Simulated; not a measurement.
**Two runs on CdO**

The cell comes from COD entry 9006671, which wasn't checked; take it as a given geometry. The listed cell was then made from it by scaling, straining or moving an atom.

First run: DFT, PBE, all-electron PAW with datasets made for the crystal, scalar-relativistic.

Command: `dft run input.yaml --threads 1 --pin off --max-ram 2048MiB --backend cpu --events-out ev --progress --plain --runs-dir out` The run took 23 s on 1 thread of AMD EPYC 7R43 64-Core Processor (Zen 3) (shared host), peak memory 0.67 GiB.

```yaml
crystal:
  lattice:
    - [0.0, 2.34815, 2.34815]
    - [2.34815, 0.0, 2.34815]
    - [2.34815, 2.34815, 0.0]
  atoms:
    - { symbol: Cd, position: [0.0063880076, 0.0063880076, -0.0063880076] }
    - { symbol: O, position: [0.5, 0.5, 0.5] }
kpoints:
  mp_grid: { grid: [11, 11, 11] }
scf:
  occupations: { method: fermi_dirac, width: 0.02 }
hamiltonian:
  xc: pbe
  pseudopotentials: { kind: all_electron, datasets: crystal }
output:
  forces: true
  stress: true
  eigenvalues: true
  efg: { contact_densities: true }
```

Result: converged; pressure 6.40 GPa; largest force 0.110 eV/Å; no gap on the k mesh; 9 SCF iterations.

The input is then changed:

```diff
@@ -5,6 +5,6 @@
     - [2.34815, 2.34815, 0.0]
   atoms:
-    - { symbol: Cd, position: [0.0063880076, 0.0063880076, -0.0063880076] }
-    - { symbol: O, position: [0.5, 0.5, 0.5] }
+    - { symbol: Cd, position: [0.0063880076, 0.0063880076, -0.0063880076], spin: 0.2 }
+    - { symbol: O, position: [0.5, 0.5, 0.5], spin: 0.2 }
 kpoints:
   mp_grid: { grid: [11, 11, 11] }
@@ -19,3 +19,5 @@
   eigenvalues: true
   efg: { contact_densities: true }
+magnetization:
+  spin_polarized: true
```

Q: Predict the outcome of the changed run.

A: It converged; pressure 6.40 GPa; largest force 0.110 eV/Å; moment 0.00 μB; 8 SCF iterations.
